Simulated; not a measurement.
**CoO: how the k-point mesh moves the results**

The calculation used DFT PBEsol, scalar-relativistic, plane waves, PAW.

```
CELL_PARAMETERS angstrom
1.60222 0.92504 5.13294
-1.60222 0.92504 5.13294
0.00000 -1.85008 5.13294
ATOMIC_POSITIONS crystal
Co 0.99949 0.99949 0.99949
Co 0.49949 0.49949 0.49949
O 0.37550 0.37550 0.37550
O 0.87553 0.87553 0.87553
```

```
plane-wave cutoff                               : 420 eV
occupation rule                                 : Gaussian smearing, 0.1 eV
list of starting moments (μB, in atom order)    : -2.21 2.21 -0.16 0.16
check for lower electronic states after the SCF : on
```

The atoms are held and the k-point mesh is swept. Energies are extrapolated to zero smearing and count from the reference run, 18×18×18. The cell isn't necessarily relaxed at this level. The meshes are Γ-centred. Pressure is positive in compression.

Times are rough; the reference took 9.9 min on 1 thread of Intel(R) Xeon(R) Processor @ 2.50GHz (Skylake/Cascade Lake) (shared host), peak memory 1.6 GiB.

(1) One run gave ΔE = 833 meV/atom and P = -3.77 GPa. Which k-point mesh did it use, of 1×1×1, 3×3×3, 6×6×6, 12×12×12?

The check for lower electronic states wasn't made in the run 1×1×1.

Results:

(1) 1×1×1. All runs:

```
    mesh  ΔE (meV/atom) P (GPa) largest change of a force component (eV/Å) cell moment (μB) irreducible points wall time (s)
   1×1×1            833    -3.77                                       2.668             -2.00                   1            6.7
   3×3×3          -10.6    -9.75                                       0.014              0.00                   6            7.8
   6×6×6           1.14    -9.89                                       0.002              0.00                  32             28
12×12×12           0.00    -9.83                                       0.001              0.00                 189            160
18×18×18           0.00    -9.83                                       0.000              0.00                 580            600
```

This zinc-blende form isn't the usual stable structure of the compound.